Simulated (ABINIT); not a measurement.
The system is TbO2.

```xyz
3
Lattice="0.0000 2.6100 2.6100 2.6100 0.0000 2.6100 2.6100 2.6100 0.0000" Properties=species:S:1:pos:R:3 pbc="T T T"
Tb    0.0000    0.0000    0.0000
O     3.9150    3.9150    3.9150
O     1.3050    1.3050    1.3050
```

Base run:

* Program: ABINIT 10.8.3 (patched build)
* Functional: PBEsol
* Potentials or basis: JTH PAW PBE v2.0
* Cutoff: 626 eV
* k mesh: 9 × 9 × 9
* Occupations: fermi-dirac, width 0.05 eV
* Spin: collinear spin, ferromagnetic start
* Starting moments: [6.0, 0.0, 0.0] μB

Its results: band gap on the k mesh 0.27 eV, indirect (least direct gap 0.33 eV); pressure 10.8 GPa; net moment 6.99 μB per cell; site moments Tb +6.28; O +0.28 μB.

The run is repeated on the same cell with these changes: functional from PBEsol to LDA; potentials or basis from JTH PAW PBE v2.0 to JTH PAW LDA v2.0. What comes out?

Band gap on the k mesh 0.23 eV, indirect (least direct gap 0.29 eV); pressure 5.2 GPa; net moment 6.98 μB per cell; site moments Tb +6.27; O +0.28 μB.

Caveats: the magnetic or orbital state may not be the lowest; spin-orbit coupling is left out, which moves the levels of the heavy elements; without U or exact exchange the f levels are misplaced, which can shift volumes; the PAW data sets were made with another functional, which shifts forces and pressure a little (some runs).

A k mesh can miss the band edges.

Wall-clock times with 3 atoms in the input: LDA band structure, 1.8 min; PBEsol band structure, 2.4 min. They ran on 4 MPI ranks of Intel Xeon Platinum 8488C (Sapphire Rapids). Launch command: `mpirun --bind-to none -np 4 abinit run.abi > log 2>&1`. The times give a sense of scale, and aren't a controlled comparison. The hosts were shared, so the times are rough.
